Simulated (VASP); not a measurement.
# AlAs: G0W0 on PBE, by tags set and frequency points

AlAs, F-43m (no. 216), 2 atoms in the cell. PBE, GW; PAW potentials As_GW, Al_GW (PBE set).

| Tags set | Frequency points | Quasiparticle gap on the mesh (eV) | Gap of the starting point on the mesh (eV) | Quasiparticle gap at the zone centre (eV) | Starting gap at the zone centre (eV) | Correction of the gap between the band edges on the mesh (eV) | Time (s) |
|---|---|---|---|---|---|---|---|
| NOMEGA = 48, OMEGAMAX left out | 48 | 2.03 | 1.41 | 3.06 | 2.04 | 0.62 | 26 |
| NOMEGA = 48, OMEGAMAX = 30 | 48 | 2.08 | 1.41 | 3.11 | 2.04 | 0.67 | 25 |
| NOMEGA = 96, OMEGAMAX left out | 96 | 2.02 | 1.41 | 3.05 | 2.04 | 0.61 | 28 |
| NOMEGA = 96, OMEGAMAX = 30 | 96 | 2.02 | 1.41 | 3.06 | 2.04 | 0.61 | 27 |
| NOMEGA = 96, OMEGAMAX = 20 | 96 | 2.02 | 1.41 | 3.05 | 2.04 | 0.61 | 27 |
| NOMEGA = 96, OMEGAMAX = 60 | 96 | 2.07 | 1.41 | 3.10 | 2.04 | 0.66 | 27 |
| NOMEGA = 200, OMEGAMAX left out | 200 | 2.02 | 1.41 | 3.05 | 2.04 | 0.61 | 32 |
| NOMEGA = 200, OMEGAMAX = 30 | 200 | 2.01 | 1.41 | 3.05 | 2.04 | 0.60 | 32 |

Limits: the gaps are those between levels on the mesh, so a band edge that lies off it isn't seen.

## Input of the first row

INCAR.step1:
```
PREC = Accurate ; ENCUT = 300
ISMEAR = 0 ; SIGMA = 0.05
LASPH = T ; LREAL = F
GGA = PE ; ALGO = Normal
EDIFF = 1E-8 ; NELM = 150
LWAVE = T ; LCHARG = F
KPAR = 4
```

INCAR.step2, as INCAR.step1 but for:
```
- ALGO = Normal
- NELM = 150
+ ALGO = Exact
+ NELM = 1
+ ISTART = 1
+ NBANDS = 212
+ LOPTICS = T
```

INCAR.step3:
```
PREC = Accurate ; ENCUT = 300
ISMEAR = 0 ; SIGMA = 0.05
LASPH = T ; LREAL = F
GGA = PE ; ALGO = EVGW0
NBANDS = 212 ; NBANDSGW = 8
ENCUTGW = 160 ; NOMEGA = 48
PRECFOCK = Fast ; ISTART = 1
LWAVE = F ; LCHARG = F
NELMGW = 1 ; KPAR = 4
```

KPOINTS:
```
k-points
0
Gamma
  4 4 4
```

POSCAR:
```
AlAs
1.0
    0.0000000000      2.8304000000      2.8304000000
    2.8304000000      0.0000000000      2.8304000000
    2.8304000000      2.8304000000      0.0000000000
As Al
1 1
Direct
    0.7500000000      0.7500000000      0.7500000000
    0.0000000000      0.0000000000      0.0000000000
```

Commands (each step's output is kept before the next begins):
```
cat potpaw_PBE.64/As_GW/POTCAR potpaw_PBE.64/Al_GW/POTCAR > POTCAR
cp INCAR.step1 INCAR
mpirun -np 4 vasp_std > vasp.out
cp INCAR.step2 INCAR
mpirun -np 4 vasp_std > vasp.out
cp INCAR.step3 INCAR
mpirun -np 4 vasp_std > vasp.out
```

Changes of the last row against the first:
```
(step 3)
- NOMEGA = 48
+ NOMEGA = 200
+ OMEGAMAX = 30
```

VASP 6.6.1 took 26 s on 4 cores (Intel Xeon Platinum 8259CL @ 2.50GHz (Skylake/Cascade Lake)), a shared host.
